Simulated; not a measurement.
## Notes on a calculation: EuZn2Sb2

**What was measured.** “Properties of single crystalline AZn2Sb2 (A=Ca,Eu,Yb)”, 2012, arxiv:1202.4004 reports, for a bulk crystal of EuZn2Sb2 at 173 K: lattice constant a 4.4852 ± 0.0004 Å; lattice constant c 7.593 ± 0.001 Å.

The results are compared with them further down.

Level of theory: DFT, PBE+U (U_eff = 6 eV on Eu 4f), scalar-relativistic, collinear spin; plane waves to 420 eV with PAW datasets, 6×6×4 k-mesh, Gaussian smearing of 0.05 eV; PAW files: the program's generated set soft_2.

The chain of runs began from a structure of the Materials Project database, expanded in volume; all values here are this work's own. Such entries can be computed or ordered models and not known phases.

The start:

```xyz
5
Lattice="4.5109 0.0000 0.0000 -2.2554 3.9065 0.0000 0.0000 0.0000 7.5225" Properties=species:S:1:pos:R:3 pbc="T T T"
Eu    0.0000    0.0000    0.0000
Sb    2.2554    1.3022    5.5108
Sb    0.0000    2.6043    2.0117
Zn    2.2554    1.3022    2.7194
Zn    0.0000    2.6043    4.8031
```

Moments typed, the run going on from the state of an earlier one (μB, in the order of the atoms): 7.0, 0.0, 0.0, 0.0, 0.0.

The first steps of the search for zero pressure:

```
run  level  k-mesh                                   kind  V (Å³/atom)  P (GPa)  gap on the mesh (eV)  largest moment (μB)
  1  PBE+U   6×6×4                             fixed cell        26.51      1.5                 metal                 6.93
  2  PBE+U   6×6×4  shape and atoms relaxed, volume fixed        26.51      1.4                 metal                 6.93
```

Question: At which volume does PBE+U reach zero pressure?

Answer: 27.33 Å³/atom, about 3.1 % over the start.

The steps that followed:

```
run  level  k-mesh                                   kind  V (Å³/atom)  P (GPa)  E − E(final) (meV/atom)  gap on the mesh (eV)  largest moment (μB)
  3  PBE+U   6×6×4  shape and atoms relaxed, volume fixed        26.76      0.9                        –                 metal                 6.93
  4  PBE+U   6×6×4  shape and atoms relaxed, volume fixed        27.33      0.0                        –                 metal                 6.94
  5  PBE+U   6×6×4  shape and atoms relaxed, volume fixed        27.33      0.0                      0.0                 metal                 6.94
```

The cell is relaxed to zero pressure at this level.

The final structure (symmetry read at 0.01 Å). It takes space group P-3m1 (No. 164, trigonal). The conventional cell has a = 4.559 Å, b = 4.559 Å, c = 7.592 Å, α = 90.00°, β = 90.00°, γ = 120.00°. Around Eu (site symmetry -3m) lie 6 Sb at 3.32 Å and 6 Zn at 3.81 Å. Sb (site symmetry 3m) has 4 Zn at 2.73 to 2.81 Å as nearest neighbours. Zn (site symmetry 3m) is surrounded by 4 Sb at 2.73 to 2.81 Å. (Shells end 15 % past the nearest neighbour.)

- Of 4 converged starts of the open shells, 4 reached the lowest state found.
- Among 3 magnetic starts the lowest energy, to 0.5 meV/atom, came from: ferromagnetic; small parallel starting moments. The next state (no spin polarisation) lies 1739.7 meV/atom higher.
- At the final geometry the gap, band path included, is zero (metallic) and the site spin moments are Eu 6.94 μB.
- The equation of state gives B0 = 43 GPa and B0′ = 4.4.
- The runs in the table took roughly 8 core-minutes.

**Why it comes out so.**

Formal charges Eu²⁺, Sb³⁻, Zn²⁺ leave Eu²⁺ with an open 4f⁷ shell. The run still finds no gap: within 0.1 eV of the Fermi level the projected states are 74 % Sb 5p.

Bader charges against formal ones: Eu +1.24 (+2), Sb −0.92 (−3), Zn +0.29 (+2). The cations give up 30 % of the formal charge; Bader charges stay under formal ones because the anions' density reaches into the cations' basins, the more so the higher the formal charge and the softer the anion.

**Against experiment.** Against the measured lattice constant a of EuZn2Sb2, 4.4852 Å (173 K; “Properties of single crystalline AZn2Sb2 (A=Ca,Eu,Yb)”, 2012, arxiv:1202.4004), the calculated 4.559 Å is off by +1.6 %. 2 values of this kind are on record (4.4852 to 4.4873 Å); this one was drawn at random, those with a stated uncertainty first. Against the measured lattice constant c of EuZn2Sb2, 7.593 Å (173 K; “Properties of single crystalline AZn2Sb2 (A=Ca,Eu,Yb)”, 2012, arxiv:1202.4004), the calculated 7.592 Å is off by 0.0 %. 2 values of this kind are on record (7.593 to 7.612 Å); this one was drawn at random, those with a stated uncertainty first. The calculation is for a static lattice, without zero-point motion or thermal expansion.

No spin–orbit coupling, a notable omission for heavy elements. The run wasn't fully tested for a lower electronic state. Site moments are of spin, integrated over atomic spheres. No antiparallel order was tried.
